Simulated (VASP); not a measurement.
Here is a VASP 6.6.1 calculation.

INCAR

```
SYSTEM = InSb
ALGO     = Normal         ! electronic algorithm
EDIFF    = 1E-6           ! SCF threshold, eV
EDIFFG   = -0.01          ! ionic threshold
ENCUT    = 600            ! plane-wave cutoff, eV
GGA      = PS             ! functional
IBRION   = 2              ! ionic algorithm
ISIF     = 3              ! what is computed and relaxed
ISMEAR   = 0              ! smearing method
LASPH    = .True.         ! aspherical terms in the spheres
LATTICE_CONSTRAINTS= .FALSE. .FALSE. .TRUE.
LCHARG   = .False.        ! write CHGCAR
LREAL    = .False.        ! projectors in reciprocal space
LWAVE    = .False.        ! write WAVECAR
NELM     = 80             ! most SCF steps
NSW      = 90             ! ionic steps
PREC     = Accurate       ! precision mode
SIGMA    = 0.03           ! smearing width, eV
```

The input KPOINTS:

```
k-points
0
Gamma
  14 14 14
  0 0 0
```

File POSCAR:

```
InSb
1.0
    4.5930799800      0.0000000000      0.0000000000
    0.0000000000      6.4955960000      0.0000000000
    2.2965399900     -3.2477980000      2.3160725400
In Sb
1 1
Direct
    0.0000000000      0.0000000000      0.0000000000
    0.5000000000      0.2500000000      0.0000000000
```

Potentials or basis: VASP PAW PBE potentials, release 64 (In_d, Sb).

The run is started by

```sh
$ cat potpaw_PBE.64/In_d/POTCAR potpaw_PBE.64/Sb/POTCAR > POTCAR
$ mpirun -np 1 vasp_std > vasp.out
```

**Question.** Predict the band gap on the k mesh.

**Answer.** 0.00 eV, direct.

**Question.** What does it give for the relaxed volume?

**Answer.** 34.47 Å³/atom.

Stress tensor (GPa, compression positive):
```
0.39 0.00 0.00
0.00 0.29 0.00
0.00 0.00 0.03
```

Caveat: the PAW data sets were made with another functional, which shifts forces and pressure a little; spin-orbit coupling is left out, which moves the levels of the heavy elements. As with any semilocal functional, this PBEsol gap is likely too small.

Cost: the PBEsol cell relaxation behind this (2 atoms in its input) needed 15 min of wall time on one MPI rank of Intel Xeon 6975P-C (Granite Rapids). The host was shared with other jobs.
